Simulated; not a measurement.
An input:

```yaml
crystal:
  lattice:
    - [0.0, 2.5208522565, 2.5208522565]
    - [2.5208522565, 0.0, 2.5208522565]
    - [2.5208522565, 2.5208522565, 0.0]
  atoms:
    - { symbol: Th, position: [0.0, 0.0, 0.0] }
hamiltonian:
  xc: pbesol
  pseudopotentials:
    kind: paw_fr
    paw:
      Th: "pseudopotentials/Th.paw"
basis:
  ecutwfc: 420
  fft_grid_basis: typed
kpoints:
  mp_grid: { grid: [11, 11, 11], shift: [0, 0, 0] }
magnetization:
  noncollinear: true
  spin_orbit: true
scf:
  occupations: { method: fermi_dirac, width: 0.1 }
```

Output

```
Warning: the record states the generating functional pbe (its physics header spells it `PBE`), which answers neither for hamiltonian.xc's functional nor for the pbesol family's — results may be inconsistent (PPs are generated against a specific XC)
Engine: dft, x86_64-unknown-linux-gnu
Pseudopotentials: kind: paw_fr
Pseudopotential: Th, paw_fr, valence charge 12, recommended cutoff 420 eV (normal) 
Functional definition: PBEsol
  exchange = pbesol_x
  correlation = pbesol_c
non-collinear run that drives no moment, with spin-orbit: no starting moment large enough to seed its density (crystal.atoms[].spin), no starting occupations that ask for one, no magnetisation constraint and no magnetic field, so the semilocal B_xc is pinned to zero
Crystal: 1 atoms, lattice volume = 32.039 Å³
Basis set: ecut = 420 eV, 609 PW (Γ)
Bands: 20, of which v1, the nominal top of the filled ones, is band 12 counted from 1 (11 counted from 0)
Symmetry: 48 space group operations + 48 with time reversal
Magnetic group: BNS 225.117 (UNI 1619), of the structure as read, at distance tolerance 3.2e-5 Å
k-points: 56 of 1331
Projection manifold: j_resolved (fully-relativistic pseudo-atomic orbitals)
Non-local potential: Th, projectors of the file, l = 0: 3, l = 1: 4, l = 2: 4, l = 3: 6
PAW form: soft (Blöchl's): semilocal exchange-correlation on the pseudo side does not see the compensation charge
PAW frozen core: Th, regenerated for the run's functional, and the local potential with it (the file was generated under x = pbe(κ = 0.804, μ = 0.2195149727645171), c = pbe(β = 0.06672455060314922))
PAW one-centre angular grid: Th, 590 points (default); XC on 64 Gauss nodes
Initial density: superposition of atomic densities (chi_scale 0.1, normalization cell)
Initial wavefunctions: pseudopotential atomic-orbital guess
Functional: x = pbesol(κ = 0.804, μ = 0.12345679012345678), c = pbesol(β = 0.046)
SCF iter   1: F=—  HF=-13127.972598 eV  |F-HF|=—  |Δ(HF+E_count)|=         —  Δρ=2.97e-2  dr2=4.38e-1  dr2_m=0.00e0 (ungated)  ethr=3.10e-3  |M|=0.00e0 ∫|m|=0.00e0 μB  |m|>n=0.0e0 m-floor=0.0e0 τ_xc=0.0e0  β_m=0.30  ⟨swp⟩=4.2  Hψ=3067  notcnv=0
SCF iter   2: F=—  HF=-13127.889927 eV  |F-HF|=—  |Δ(HF+E_count)|=   8.27e-2  Δρ=2.22e-2  dr2=2.48e-1  dr2_m=0.00e0 (ungated)  ethr=3.10e-3  |M|=0.00e0 ∫|m|=0.00e0 μB  |m|>n=0.0e0 m-floor=0.0e0 τ_xc=0.0e0  β_m=0.65  ⟨swp⟩=2.1  Hψ=978  notcnv=0
SCF iter   3: F=—  HF=-13127.778258 eV  |F-HF|=—  |Δ(HF+E_count)|=   1.12e-1  Δρ=2.73e-3  dr2=2.04e-3  dr2_m=0.00e0 (ungated)  ethr=2.07e-3  |M|=0.00e0 ∫|m|=0.00e0 μB  |m|>n=0.0e0 m-floor=0.0e0 τ_xc=0.0e0  β_m=0.81  ⟨swp⟩=3.2  Hψ=1274  notcnv=0
SCF iter   4: F=—  HF=-13127.778891 eV  |F-HF|=—  |Δ(HF+E_count)|=   6.32e-4  Δρ=6.41e-4  dr2=2.11e-4  dr2_m=0.00e0 (ungated)  ethr=1.70e-5  |M|=0.00e0 ∫|m|=0.00e0 μB  |m|>n=0.0e0 m-floor=0.0e0 τ_xc=0.0e0  β_m=0.81  ⟨swp⟩=2.0  Hψ=1136  notcnv=0
SCF iter   5: F=—  HF=-13127.778801 eV  |F-HF|=—  |Δ(HF+E_count)|=   9.00e-5  Δρ=4.21e-5  dr2=6.68e-7  dr2_m=0.00e0 (ungated)  ethr=1.76e-6  |M|=0.00e0 ∫|m|=0.00e0 μB  |m|>n=0.0e0 m-floor=0.0e0 τ_xc=0.0e0  β_m=0.86  ⟨swp⟩=2.4  Hψ=890  notcnv=0
SCF iter   6: F=—  HF=-13127.778800 eV  |F-HF|=—  |Δ(HF+E_count)|=   1.15e-6  Δρ=7.83e-6  dr2=3.06e-8  dr2_m=0.00e0 (ungated)  ethr=8.33e-10  |M|=0.00e0 ∫|m|=0.00e0 μB  |m|>n=0.0e0 m-floor=0.0e0 τ_xc=0.0e0  β_m=0.85  ⟨swp⟩=3.0  Hψ=1365  notcnv=0
SCF iter   7: F=-13127.778800 eV  HF=-13127.778800 eV  |F-HF|=1.15e-10  |Δ(HF+E_count)|=   1.11e-8  Δρ=6.33e-7  dr2=1.62e-10  dr2_m=0.00e0 (ungated)  ethr=2.55e-10  |M|=0.00e0 ∫|m|=0.00e0 μB  |m|>n=0.0e0 m-floor=0.0e0 τ_xc=0.0e0  ⟨swp⟩=1.0  Hψ=1743  notcnv=0
SCF 1 converged in 7 iterations: F = -13127.778800 eV  dr2 = 1.62e-10
SCF converged after 7 iterations
Magnetization: |M| = 0.0000 μB,  M = (+0.0000, +0.0000, +0.0000) μB
Absolute magnetization: 0.0000 μB (∫|m|)
  site 0: m = (+0.0000, +0.0000, +0.0000) μB, |m| = 0.0000 μB  (R = 1.47 Å)
Free energy (F): -13127.778800 eV
Harris-Foulkes:  -13127.778800 eV  (|F-HF|=1.15e-10)
Internal energy: -13127.736727 eV  (E = F + TS)
E sigma→0 (E₀):  -13127.757763 eV
Entropy (-TS):   -0.042073 eV (-42.073 meV/atom)
Fermi energy:    15.634220 eV
--- Per-component energies (eV) ---
  E_band       = -4.017111
  E_kinetic    = 227.548899
  E_local      = -320.045479  (includes V_loc(G=0)·N_el)
  E_nonlocal   = 157.017111
  E_hartree    = 78.690068
  E_xc         = -387.166094
  E_vxc        = -178.222350  (∫ρ·V_xc dr)
  E_paw        = -11941.087957  (= ΣΔE_a)
  E_vpaw       = -47.695634  (= ΣTr[D̂ρ^β])
  E_aug_tail   = -0.000001  (compensation charges beyond the density's cutoff)
  E_ewald      = -942.829544
  E_core_change = 0.136269  (= ΣΔE_core)
  E_smearing   = -0.042073  (= −TS)
  E_closure    = -0.000000  (closes the sum)
  Σ components = -13127.778800   (vs F -13127.778800, Δ=0.00e0)
```

The run behind this took 1.1 s on 4 threads (processor not recorded). The program was a development build.
